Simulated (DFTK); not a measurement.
Crystal: TiS2.

```
Ti S
1.0
     3.41200    0.00000    0.00000
    -1.70600    2.95488    0.00000
     0.00000    0.00000    5.69500
Ti S
1 2
Direct
  0.00000 0.00000 0.00000
  0.66667 0.33333 0.75000
  0.33333 0.66667 0.25000
```

Base run:

* Program: DFTK 0.8.2
* Functional: PBE
* Potentials or basis: dojo.nc.sr.pbe.v0_4_1.standard.upf (PBE)
* Cutoff: 1143 eV
* k mesh: 9 × 9 × 5
* Occupations: fermi-dirac, width 0.05 eV
* Spin: no spin polarisation

Its results: band gap on the k mesh none (metal or under the smearing width); pressure 0.4 GPa; largest force 0.135 eV/Å.

Q: The run is repeated on the same cell with these changes: functional from PBE to PBEsol; potentials or basis from dojo.nc.sr.pbe.v0_4_1.standard.upf (PBE) to dojo.nc.sr.pbesol.v0_4_1.standard.upf (PBEsol). What comes out?

A: Band gap on the k mesh none (metal or under the smearing width); pressure -3.6 GPa; largest force 0.276 eV/Å.

Wall-clock times with 3 atoms in the input: PBE single point, 4.5 min on one thread of Intel Xeon Platinum 8488C (Sapphire Rapids); PBEsol single point, 5 min on one thread of Intel Xeon 6975P-C (Granite Rapids). This isn't a like-for-like benchmark. The hosts were shared, so the times are rough.
